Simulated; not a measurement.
Free-standing sheet of SnS₂, relaxed with PBE+D3(BJ):

```xyz
3
Lattice="3.6646 0.0000 0.0000 -1.8323 3.1737 0.0000 0.0000 0.0000 31.9155" Properties=species:S:1:pos:R:3 pbc="T T F"
S     0.0000    0.0000   14.4741
Sn    0.0000    2.1158   15.9582
S     1.8323    1.0579   17.4424
```

Method: DFT PBE+D3(BJ), scalar-relativistic, plane waves, PAW. Plane waves to 420 eV, a k mesh through Γ of 9×9×1 on the computed 3-atom cell and Gaussian smearing (0.02 eV); no spin polarisation. The sheet is isolated along c (Coulomb cut-off).

```yaml
Band_gap_on_the_sampled_k_points: 1.57 eV
Least_direct_gap: 1.83 eV
Ionisation_potential_from_the_Kohn-Sham_band_edge: 6.76 eV
Electron_affinity_from_the_Kohn-Sham_band_edge: 5.19 eV
```

Q: What does PBE+D3(BJ) with spin-orbit coupling give at the same atoms (9×9×1 mesh, 420 eV)?

A: Band gap on the sampled k points 1.57 eV; least direct gap 1.83 eV; ionisation potential from the Kohn-Sham band edge 6.76 eV; electron affinity from the Kohn-Sham band edge 5.19 eV.

Q: What does r2SCAN give at the same atoms (9×9×1 mesh, 500 eV)?

A: Band gap on the sampled k points 1.89 eV; least direct gap 2.16 eV; ionisation potential from the Kohn-Sham band edge 7.09 eV; electron affinity from the Kohn-Sham band edge 5.19 eV.

Q: What does HSE06+D3(BJ) give at the same atoms (6×6×1 mesh, 420 eV)?

A: Band gap on the sampled k points 2.39 eV; least direct gap 2.68 eV; ionisation potential from the Kohn-Sham band edge 7.39 eV; electron affinity from the Kohn-Sham band edge 5.00 eV.

Wall time of the runs with 3 atoms in the input: r2SCAN single point, 52 s; PBE+D3(BJ) single point with spin-orbit coupling, 68 s; PBE+D3(BJ) single point, 98 s; HSE06+D3(BJ) single point, 20 min. They ran on one thread (processor not recorded). Launch command: `dft run input.yaml --threads 1 --pin off --max-ram 3072MiB --backend cpu --events-out ev --progress --plain --runs-dir out`. Each time covers all that its run computed. The program was a development build.
